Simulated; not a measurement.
NaBF₄, one structure, two calculations

Cell: an entry of the Crystallography Open Database (COD) whose atoms were relaxed with PBE, the cell held.

Space group Cmcm (No. 63); a = 6.8368, b = 6.2619, c = 6.7916 Å.

```csv
site,Wyckoff,site symmetry,x,y,z
Na,4c,m2m,0.5000,0.1523,0.2500
B,4c,m2m,0.5000,0.6559,0.2500
F5,8f,m..,0.5000,0.7892,0.0821
F9,8g,..m,0.1675,0.0248,0.2500
```

One atom of each set is listed; the run and its k-mesh use a cell of 12 atoms with edges of 4.64, 4.64, 6.79 Å.

First run. Computed with an electronic-structure code: DFT, PBE, plane waves and PAW, scalar-relativistic, 420 eV cutoff, Γ-centred 5×5×3 k-points, Fermi–Dirac smearing 0.02 eV.

```json
{"site": "Na", "V_zz (10²¹ V/m²)": "-0.51", "η": "0.32"}
{"site": "B", "V_zz (10²¹ V/m²)": "-0.063", "η": "0.85"}
{"site": "F5", "V_zz (10²¹ V/m²)": "14.92", "η": "0.10"}
{"site": "F9", "V_zz (10²¹ V/m²)": "14.34", "η": "0.18"}
```

Second run. The same atoms and settings, except that the functional is r2SCAN and the cutoff is 500 eV.

Q: Given the first result, estimate the second.

A: 

| site | V_zz | η | change of V_zz |
| --- | --- | --- | --- |
| Na | -0.58 | 0.43 | -0.07 |
| B | 0.058 | 0.97 | – |
| F5 | 14.93 | 0.09 | +0.01 |
| F9 | 14.36 | 0.18 | +0.02 |

The largest change of V_zz along a kept axis is on Na, from -0.51 to -0.58. In per cent, |V_zz| changes by +13 on Na, 0 on F (all sites that start above 0.5). On B the largest principal value lies along another axis in the second run, so the two V_zz can't be compared directly.

For the second run: The largest force is 0.4 eV/Å, so the atoms aren't at the calculated equilibrium and relaxing them would move these values.

Of two timed runs behind this (inputs of 12 atoms), the shorter took 27 s of wall time and the longer 31 s, on one thread of Arm Neoverse V1. Launch command: `dft run input.yaml --threads 1 --pin off --max-ram 2560MiB --backend cpu --events-out ev --progress --plain --runs-dir out`. The hosts were shared, and the program was a development build.
